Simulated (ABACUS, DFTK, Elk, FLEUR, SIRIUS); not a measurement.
# Equation of state of YSb under PBEsol

```
Sb Y
1.0
     0.00000    3.09500    3.09500
     3.09500    0.00000    3.09500
     3.09500    3.09500    0.00000
Sb Y
1 1
Direct
  0.00000 0.00000 0.00000
  0.50000 0.50000 0.50000
```

The cell was scaled at fixed shape and fractions and run with SIRIUS, all-electron FP-LAPW, apw+lo standard; PBEsol, k mesh 8 × 8 × 8 on the cell of 2 atoms, fermi-dirac occupations of 0.05 eV, no spin polarisation, no spin-orbit coupling. Energies are those that the program minimises, any entropy of the smearing included. For a metal such a mesh isn't converged to the digits shown.

```csv
V (Å³/atom),energy over the lowest row (meV/atom)
27.8683,4.05
28.4612,0.00
29.0541,1.10
29.6471,6.99
30.2400,17.18
30.8330,?
31.4259,48.03
```

Fit the third-order Birch-Murnaghan form, give V0, B0 and B′, and predict the energy left open.

With y = (V0/V)^(2/3), E = E0 + (9 V0 B0/16) [(y - 1)³ B′ + (y - 1)² (6 - 4y)]. Least squares through the rows shown give V0 = 28.6158 Å³/atom, E0 = -0.23 meV, B0 = 67.13 GPa (1 eV/Å³ = 160.218 GPa) and B′ = 4.77, with a largest miss of 0.05 meV. At V = 30.8330 the form with these constants gives 30.95 meV; the run gave 30.80 meV an atom. Other set-ups at this level, from all their volumes (Å³/atom, GPa): ABACUS, PseudoDojo NC SR 0.4.1 PBEsol standard, plane waves: V0 28.633, B0 65.53; DFTK, PseudoDojo SR PBEsol 0.4.1 standard (PBEsol): V0 28.634, B0 65.64; Elk, all-electron APW+lo, large basis: V0 28.637, B0 65.69; FLEUR, all-electron, FLAPW: V0 28.630, B0 65.67. Measured volume: 29.26 Å³/atom (arxiv:1604.05912), so the fit lies -2.2 % from it. The runs are for a static lattice.

Wall-clock times with 2 atoms in the input, where recorded: PBEsol single point in Elk, 3.7 min on 4 threads. The hosts were shared with other jobs.
